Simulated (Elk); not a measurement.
The system is GaAs.

```
As Ga
1.0
     0.00000    2.82685    2.82685
     2.82685    0.00000    2.82685
     2.82685    2.82685    0.00000
As Ga
1 1
Cartesian
  4.2403 4.2403 4.2403
  0.0000 0.0000 0.0000
```

Base run:

| Quantity | Value |
| --- | --- |
| Program | Elk 11.2.3 (patched build) |
| Functional | PBEsol |
| Potentials or basis | APW+lo |
| rgkmax | 8 |
| k mesh | 8 × 8 × 8 |
| Occupations | fermi-dirac, width 0.05 eV |
| Spin | no spin polarisation |

Its results: band gap on the k mesh 0.44 eV, direct.

Question: The run is repeated on the same cell with these changes: functional from PBEsol to LDA. What comes out?

Answer: Band gap on the k mesh 0.28 eV, direct.

Caveats: some core charge leaks from the spheres.

Wall time of the runs with 2 atoms in the input: PBEsol band structure, 13 s on 4 threads of Arm Neoverse V2; LDA band structure, 17 s on 4 threads of Arm Neoverse V1. This isn't a like-for-like benchmark. The hosts were shared with other jobs.
